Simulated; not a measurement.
Relaxed (010) slab cut from Ge$_{2}$Pt (space group Pnnm (No. 58)); the slab's formula is Ge2Pt, its outer planes Ge (top) and Ge (bottom):

```
CELL_PARAMETERS angstrom
2.91942 0.00000 0.00000
0.00000 5.77496 0.00000
0.00000 0.00000 22.80302
ATOMIC_POSITIONS crystal
Ge 0.50000 0.31183 0.32963
Pt 0.00000 0.99480 0.36877
Ge 0.50000 0.65595 0.39600
Ge 0.00000 0.17274 0.46582
Pt 0.50000 0.50000 0.50000
Ge 0.00000 0.82726 0.53418
Ge 0.50000 0.34405 0.60400
Pt 0.00000 0.00520 0.63123
Ge 0.50000 0.68817 0.67037
```

All numbers below come from DFT PBEsol, scalar-relativistic, plane waves, PAW. Cutoff 420 eV; k points 12×6×1 on the computed 9-atom cell (Γ-centred); Gaussian smearing, width 0.10 eV; no spin polarisation. The cell repeats along c with a dipole correction in the vacuum.

The potential is the smooth part; its values at the atoms depend on the PAW datasets.

Problem. How does the plane-averaged electrostatic potential energy of an electron run along c, counted from the Fermi level?

Solution. (z (Å), V (eV)): (2.57, 4.72), (2.85, 4.72), (3.14, 4.72), (3.42, 4.72), (3.71, 4.72), (3.99, 4.72), (4.28, 4.72), (4.56, 4.71), (4.85, 4.70), (5.13, 4.67), (5.42, 4.62), (5.70, 4.50), (5.99, 4.26), (6.27, 3.74), (6.56, 2.65), (6.84, 0.37), (7.13, -2.24), (7.41, -4.65), (7.70, -7.56), (7.98, -10.70), (8.27, -12.85), (8.55, -13.35), (8.84, -11.58), (9.12, -7.77), (9.41, -4.16), (9.69, -2.20), (9.98, -2.14), (10.26, -3.74), (10.55, -6.24), (10.83, -9.67), (11.12, -12.18), (11.40, -12.95), (11.69, -12.18), (11.97, -9.67), (12.26, -6.24), (12.54, -3.74), (12.83, -2.14), (13.11, -2.20), (13.40, -4.16), (13.68, -7.77), (13.97, -11.58), (14.25, -13.35), (14.54, -12.85), (14.82, -10.70), (15.11, -7.56), (15.39, -4.65), (15.68, -2.24), (15.96, 0.37), (16.25, 2.65), (16.53, 3.74), (16.82, 4.26), (17.10, 4.50), (17.39, 4.62), (17.67, 4.67), (17.96, 4.70), (18.24, 4.71), (18.53, 4.72), (18.81, 4.72), (19.10, 4.72), (19.38, 4.72), (19.67, 4.72), (19.95, 4.72), (20.24, 4.72)

The vacuum level lies 4.72 eV above the Fermi level.

Spin-orbit coupling is left out, which matters for the bands of heavy elements.

Cost: 1 run of about 6.9 core-minutes, on Intel Xeon Platinum 8259CL (Skylake/Cascade Lake) (shared hosts).